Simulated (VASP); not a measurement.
A run of VASP 6.6.1:

INCAR

```
PREC = Accurate
ENCUT = 600
EDIFF = 1E-6
ISMEAR = 0
SIGMA = 0.05
LREAL = False
LASPH = True
NELM = 80
ALGO = Normal
ISIF = 3
LWAVE = False
LCHARG = False
GGA = PE
IBRION = 2
NSW = 40
EDIFFG = -0.005
```

KPOINTS

```
Automatic mesh
0
Gamma
  7 7 7
```

Contents of POSCAR:

```
LiTiS2
1.0
    1.7560716900      1.0138684600      6.0653871000
   -1.7560716900      1.0138684600      6.0653871000
    0.0000000000     -2.0277369200      6.0653871000
Li Ti S
1 1 2
Direct
    0.4996313000      0.5045958200      0.4964967600
    0.0011061100      0.9862125400      0.0105097100
    0.7450437000      0.7500082200      0.7419091600
    0.2542189000      0.2591834200      0.2510843600
```

Potentials or basis: VASP PAW PBE potentials, release 64 (Li_sv, Ti_sv, S).

Launch:

```console
$ cat potpaw_PBE.64/Li_sv/POTCAR potpaw_PBE.64/Ti_sv/POTCAR potpaw_PBE.64/S/POTCAR > POTCAR
$ mpirun -np 1 vasp_std > vasp.out
```

Hardware: 1 thread of Intel(R) Xeon(R) Platinum 8488C (Sapphire Rapids), on a shared host.

Task: How long does it take, and how much memory?

Result: Run time: 82 min on 1 thread of Intel(R) Xeon(R) Platinum 8488C (Sapphire Rapids), on a shared host, peak memory 0.64 GiB. Counts: scf iterations 132, k points 172, ion steps 25.
